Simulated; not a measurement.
# SnSb: stress in a strained cell

Aim: deform SnSb (equal xy, yz and zx engineering shear strains of -3 %) and compute stress, forces and field gradients with LAPW, PAW and all-electron datasets made for the crystal.

Computed with an electronic-structure code (DFT PBE, scalar-relativistic, unless a step's input says otherwise).

## (1) The system as given

Symmetry: Pm-3m, No. 221, cubic system. The conventional cell has a = 3.502 Å, b = 3.502 Å, c = 3.502 Å, α = 90.00°, β = 90.00°, γ = 90.00°. Around Sn (site symmetry m-3m) lie 8 Sb at 3.03 Å. Sb (site symmetry m-3m) has 8 Sn at 3.03 Å as nearest neighbours.

As a file:

```
CELL_PARAMETERS angstrom
3.50200 0.00000 0.00000
0.00000 3.50200 0.00000
0.00000 0.00000 3.50200
ATOMIC_POSITIONS crystal
Sn 0.50000 0.50000 0.50000
Sb 0.00000 0.00000 0.00000
```

Atoms are numbered in the order of the input: Sn1, Sb2.

## (2) The deformed structure

Space group Pm-3m before, R-3m after.

## (3) LAPW, all electrons

Contents of input.yaml:

```yaml
crystal:
  lattice:
    - [3.502, -0.05253, -0.05253]
    - [-0.05253, 3.502, -0.05253]
    - [-0.05253, -0.05253, 3.502]
  atoms:
    - { symbol: Sn, position: [0.5, 0.5, 0.5] }
    - { symbol: Sb, position: [0.0, 0.0, 0.0] }
kpoints:
  mp_grid: { grid: [9, 9, 9] }
scf:
  occupations: { method: fermi_dirac, width: 0.05 }
hamiltonian:
  xc: pbe
  pseudopotentials: { kind: all_electron, lapw: { basis_error: 0.00025 } }
output:
  forces: true
  stress: true
  eigenvalues: true
```

What it wrote (excerpt; [...] marks lines left out):

```text
LAPW: plane waves up to 8.285 Å⁻¹, error target 2.5e-4 eV per atom; small_component_spin mean_spin; Sn in spheres of 1.475 Å, 22 of its electrons in bands, Dirac shells []; Sb in spheres of 1.467 Å, 23 of its electrons in bands, Dirac shells []
[...]
Pseudopotentials: kind: all_electron
Pseudopotential: Sn, LAPW, valence charge 22, Koelling and Harmon's equation, gaussian nucleus
Pseudopotential: Sb, LAPW, valence charge 23, Koelling and Harmon's equation, gaussian nucleus
Functional definition: PBE
[...]
Crystal: 2 atoms, lattice volume = 42.919 Å³
Basis set: ecut = 261.4931510326065 eV, 425 PW (Γ), exchange–correlation at level 2
Bands: 27, of which v1, the nominal top of the filled ones, is band 23 counted from 1 (22 counted from 0)
Symmetry: 12 space group operations
Space group: R-3m (ITA 166), of the structure as read, at distance tolerance 3.5e-5 Å
k-points: 85 of 729
[...]
SCF iter   1: F=—  HF=-344456.667035 eV  |F-HF|=—  |Δ(HF+E_count)|=         —  Δρ=8.40e-3  dr2=1.98e-2  ethr=4.36e-5  ⟨swp⟩=3.2  Hψ=16137  notcnv=0
[...]
SCF iter   8: F=-344456.641887 eV  HF=-344456.641887 eV  |F-HF|=3.38e-9  |Δ(HF+E_count)|=   1.43e-7  Δρ=9.15e-6  dr2=2.73e-8  ethr=6.05e-11  ⟨swp⟩=2.0  Hψ=11534  notcnv=0
[...]
SCF converged after 8 iterations
Free energy (F): -344456.641887 eV
[...]
E sigma→0 (E₀):  -344456.637003 eV
Entropy (-TS):   -0.009767 eV (-4.884 meV/atom)
Fermi energy:    18.968548 eV
[...]
--- Forces (eV/Å), atoms counted from 1 ---
  atom   1  Sn     0.00000000     0.00000000     0.00000000
  atom   2  Sb    -0.00000000     0.00000000    -0.00000000
[...]
--- Stress (GPa, compression-positive) ---
       23.515166       0.585985       0.585985
        0.585985      23.515166       0.585985
        0.585985       0.585985      23.515166
  P = ⅓ Tr σ = 23.5152 GPa (235.152 kbar)
--- Band table (eV; the first three rows and the last of 85) ---
[...]
```

Wall time 27 s (1 thread, shared host).

This run gives: pressure 23.52 GPa; no gap.

## (4) Frozen-core PAW

input.yaml, as its differences from that of step 3:

```diff
@@ -14,3 +14,3 @@
   xc: pbe
-  pseudopotentials: { kind: all_electron, lapw: { basis_error: 0.00025 } }
+  pseudopotentials: { kind: paw }
 output:
@@ -19 +19,2 @@
   eigenvalues: true
+  efg: { contact_densities: true }
```

What it wrote (excerpt; [...] marks lines left out):

```text
Sn, Sb: output.efg is read without spin–orbit coupling, which moves field gradients at and beside such atoms by some per cent and up to a factor of two; PAW files take it under magnetization.noncollinear and magnetization.spin_orbit
[...]
Pseudopotentials: kind: paw
Pseudopotential: Sn, paw, valence charge 14, recommended cutoff 420 eV (normal)
Pseudopotential: Sb, paw, valence charge 15, recommended cutoff 420 eV (normal)
Functional definition: PBE
[...]
Crystal: 2 atoms, lattice volume = 42.919 Å³
Basis set: ecut = 420 eV, 829 PW (Γ), exchange–correlation on 48×48×48 points (8 copies of the dense FFT grid, shifted against one another)
Bands: 19, of which v1, the nominal top of the filled ones, is band 15 counted from 1 (14 counted from 0)
Symmetry: 12 space group operations
Space group: R-3m (ITA 166), of the structure as read, at distance tolerance 3.5e-5 Å
k-points: 85 of 729
[...]
  atom   1  Sn     0.00000000    -0.00000000     0.00000000
  atom   2  Sb    -0.00000000     0.00000000    -0.00000000
[...]
--- Stress (GPa, compression-positive) ---
       23.517845       0.586959       0.586959
        0.586959      23.517845       0.586959
        0.586959       0.586959      23.517845
  P = ⅓ Tr σ = 23.5178 GPa (235.178 kbar)
--- PAW observables at the nuclei: V_zz in 10²¹ V/m², potentials from the cell's mean, atoms counted from 1 ---
  atom   1  Sn V_zz =    -0.365724   η = 0.0000   by run symmetry: allowed
            electrostatic potential = -8179.734505 V   contact ρ = 1236421.316414 e/Å³
  atom   2  Sb V_zz =    +2.590800   η = 0.0000   by run symmetry: allowed
            electrostatic potential = -8416.212459 V   contact ρ = 1350123.653896 e/Å³
--- Band table (eV; the first three rows and the last of 85) ---
  k-point 0: bands = ["-14.0821", "-14.0821", "-14.0548", "-14.0314", "-14.0314", "-6.5397", "-6.5397", "-6.4468", "-6.4291", "-6.4291", "1.1889", "12.6703", "13.1407", "13.6579", "13.6579", "18.3621", "18.3621", "23.7818", "23.7818"]
[...]
```

Wall time 5.4 s (1 thread, shared host).

Read from it: pressure 23.52 GPa; no gap; Vzz Sn1 -0.37 (η = 0.00), Sb2 2.59 (η = 0.00) (10²¹ V/m²).

## (5) All-electron PAW on datasets made for the crystal

input.yaml, as its differences from that of step 4:

```diff
@@ -14,3 +14,3 @@
   xc: pbe
-  pseudopotentials: { kind: paw }
+  pseudopotentials: { kind: all_electron, datasets: crystal }
 output:
```

What it wrote (excerpt; [...] marks lines left out):

```text
[...]
Sn, Sb: output.efg is read without spin–orbit coupling, which moves field gradients at and beside such atoms by some per cent and up to a factor of two; PAW files take it under magnetization.noncollinear and magnetization.spin_orbit
[...]
Pseudopotentials: kind: all_electron
Pseudopotential: Sn, paw, valence charge 14, recommended cutoff 260 eV (normal), Koelling and Harmon's equation, gaussian nucleus
Pseudopotential: Sb, paw, valence charge 15, recommended cutoff 260 eV (normal), Koelling and Harmon's equation, gaussian nucleus
Functional definition: PBE
[...]
Crystal: 2 atoms, lattice volume = 42.919 Å³
Basis set: ecut = 260 eV, 425 PW (Γ), exchange–correlation on 40×40×40 points (8 copies of the dense FFT grid, shifted against one another)
Bands: 19, of which v1, the nominal top of the filled ones, is band 15 counted from 1 (14 counted from 0)
[...]
        0.586234       0.586234      23.515928
  P = ⅓ Tr σ = 23.5159 GPa (235.159 kbar)
--- PAW observables at the nuclei: V_zz in 10²¹ V/m², potentials from the cell's mean, atoms counted from 1 ---
  atom   1  Sn V_zz =    -0.427668   η = 0.0000   by run symmetry: allowed
            electrostatic potential = -8179.615494 V   contact ρ = 1236333.336502 e/Å³
  atom   2  Sb V_zz =    +2.537926   η = 0.0000   by run symmetry: allowed
            electrostatic potential = -8416.109592 V   contact ρ = 1350008.660531 e/Å³
--- Band table (eV; the first three rows and the last of 85) ---
  k-point 0: bands = ["-10.3780", "-10.3780", "-10.3500", "-10.3281", "-10.3281", "-2.8333", "-2.8333", "-2.7401", "-2.7229", "-2.7229", "4.9066", "16.3885", "16.8565", "17.3729", "17.3729", "22.0782", "22.0782", "27.4941", "27.4941"]
[...]
  guard bands above this table: 0 of the run's 19 bands, where the rule asks 2: the bands that hold charge and the lowest empty level above them stay in the table. A level can be missing at the table's top as with no guard band: raise scf.n_extra_bands
```

Run time: 20 s. Hardware: 1 thread, shared host.

This run gives: pressure 23.52 GPa; Vzz Sn1 -0.43 (η = 0.00), Sb2 2.54 (η = 0.00) (10²¹ V/m²).

## (6) Stress and forces compared

Stress (GPa, compression positive):

```tsv
method	xx	yy	zz	yz	xz	xy
LAPW	23.52	23.52	23.52	0.59	0.59	0.59
PAW	23.52	23.52	23.52	0.59	0.59	0.59
crystal datasets	23.52	23.52	23.52	0.59	0.59	0.59
```

| method | pressure (GPa) | Vzz Sn1 (10²¹ V/m²) | Vzz Sb2 (10²¹ V/m²) | SCF cycles, all passes | time |
| --- | --- | --- | --- | --- | --- |
| LAPW | 23.52 | – | – | 8 | 27 s |
| PAW | 23.52 | -0.37 | 2.59 | 6 | 5.4 s |
| crystal datasets | 23.52 | -0.43 | 2.54 | 8 | 20 s |

## (7) Results

| quantity | value |
| --- | --- |
| pressure | LAPW 23.52, PAW 23.52, crystal datasets 23.52 GPa |
| largest shear or deviatoric stress (LAPW) | 0.59 GPa |

What this shows: The largest part of the stress beyond the pressure is 0.59 GPa in size; the atoms are carried along and not relaxed. No run of the undeformed cell stands beside it, so the pressure holds what the given cell had before the change. PAW: stress within 0.01 GPa of LAPW. Crystal datasets: stress within 0.01 GPa of LAPW. Spin-orbit coupling is left out, though the cell holds Sb; in elements this heavy it can shift bands and gaps by tenths of an eV.
